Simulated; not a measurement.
Relax this structure to zero stress and force, keeping its symmetry:

```cif
data_structure
_symmetry_space_group_name_H-M 'P 1'
_symmetry_Int_Tables_number 1
_cell_length_a 5.4602
_cell_length_b 5.4602
_cell_length_c 8.3580
_cell_angle_alpha 118.553
_cell_angle_beta 118.553
_cell_angle_gamma 39.584
_cell_volume 136.77
loop_
_atom_site_label
_atom_site_type_symbol
_atom_site_fract_x
_atom_site_fract_y
_atom_site_fract_z
_atom_site_occupancy
Ta1 Ta 0.84886 0.84886 0.81101 1
Ta2 Ta 0.15114 0.15114 0.18899 1
Sb1 Sb 0.14828 0.14828 0.53530 1
Sb2 Sb 0.85172 0.85172 0.46470 1
Sb3 Sb 0.40462 0.40462 0.11031 1
Sb4 Sb 0.59538 0.59538 0.88969 1
```

All numbers below come from DFT PBEsol, scalar-relativistic, plane waves, PAW.

Settings: cutoff 420 eV, Γ-centred mesh 10×10×6 on the computed 6-atom cell, Gaussian smearing of 0.10 eV; no spin polarisation.

Task: What does it relax to?

Result: The volume drops by 0.68 Å³/atom to 22.11 Å³/atom, and the energy falls by 7.5 meV/atom. Final structure:
```yaml
crystal:
  lattice:
    - [5.11332, -1.81655, 0.01136]
    - [5.11332, 1.81655, 0.01136]
    - [-4.20966, 0.00000, 7.13243]
  atoms:
    - { symbol: Ta, position: [0.84938, 0.84938, 0.81174] }
    - { symbol: Ta, position: [0.15062, 0.15062, 0.18826] }
    - { symbol: Sb, position: [0.14796, 0.14796, 0.53449] }
    - { symbol: Sb, position: [0.85204, 0.85204, 0.46551] }
    - { symbol: Sb, position: [0.40515, 0.40515, 0.11364] }
    - { symbol: Sb, position: [0.59485, 0.59485, 0.88636] }
```

Course of the relaxation (steps run on the plane waves of an earlier cell, and the basis is chosen afresh near the end, so energy and pressure can step there; trial steps that raised the energy were taken back; energies are free energies):

| step | E − E_final (meV/atom) | largest force component (eV/Å) | P (GPa) | V (Å³/atom) |
| --- | --- | --- | --- | --- |
| 1 | 7.5 | 0.099 | -3.05 | 22.80 |
| 2 | 38.6 | 0.360 | 7.80 | 20.75 |
| 3 | -0.1 | 0.020 | -0.39 | 22.19 |
| 4 | 0.0 | 0.057 | 0.07 | 22.11 |
| 5 | -0.2 | 0.003 | 0.01 | 22.11 |
| 6 | 0.0 | 0.003 | 0.01 | 22.11 |

Spin–orbit coupling is left out, which can shift energies with elements as heavy as these.

Cost: 1 run of about 2 core-minutes, on AMD EPYC 9R45 (Zen 5) (shared hosts).